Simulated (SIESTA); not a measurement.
CuPt under changes of volume

One of the cells (13.644 Å³/atom); the others are scaled copies at fixed shape and fractional positions:

```
Pt Cu
1.0
     1.36230    0.78652    4.24445
    -1.36230    0.78652    4.24445
     0.00000   -1.57305    4.24445
Pt Cu
1 1
Direct
  0.50000 0.50000 0.50000
  0.00000 0.00000 0.00000
```

The cell comes from a database or a generator and needn't be the stable form of this composition.

```yaml
Program: SIESTA 5.4.2
Functional: LDA
Potentials_or_basis: PseudoDojo 0.4 standard (LDA files)
Basis: DZP (energy shift 0.003 Ry; two zetas on semicore shells)
Grid_cutoff: 800 Ry
Energy_shift: 0.003 Ry
k_mesh: 11 × 11 × 11
Occupations: fermi-dirac, width 0.05 eV
Spin: no spin polarisation
```

```csv
volume (Å³/atom),energy over the lowest point (meV/atom),pressure (GPa)
12.825,?,?
13.098,0.00,1.2
13.371,2.40,-3.9
13.644,12.95,-8.4
13.916,30.69,-12.3
14.189,54.76,-15.8
14.462,84.36,-18.8
```

Problem. What does the run at 12.825 Å³/atom give?

Solution. Energy over the lowest point 6.90 meV/atom; pressure 7.0 GPa.

Worked out: A Birch-Murnaghan fit of order 3 (a polynomial in V^(-2/3)) to the other rows has its minimum at 13.16 Å³/atom with B0 = V·E''(V) = 257 GPa and B' = 5.3 at fixed shape and positions, which overstates the stiffness. It gives 6.98 meV/atom at 12.825 Å³/atom, against the run's 6.90, and -dE/dV = 7.1 GPa, against 7.0.

Energies are extrapolated to zero smearing.

Caveats: short orbitals over semicore shells can move pressures by several GPa; the basis of atomic orbitals isn't converged, which shifts pressures, moduli and gaps.

Timing: 7 timed runs behind this (LDA single point; inputs of 2 atoms) took 2.3 to 2.7 min of wall time each (median 2.5 min), on one thread of Arm Neoverse V1. Launch command of the longest: `siesta CuPt.fdf > CuPt.out 2>&1`. The hosts were shared, so the times are rough.
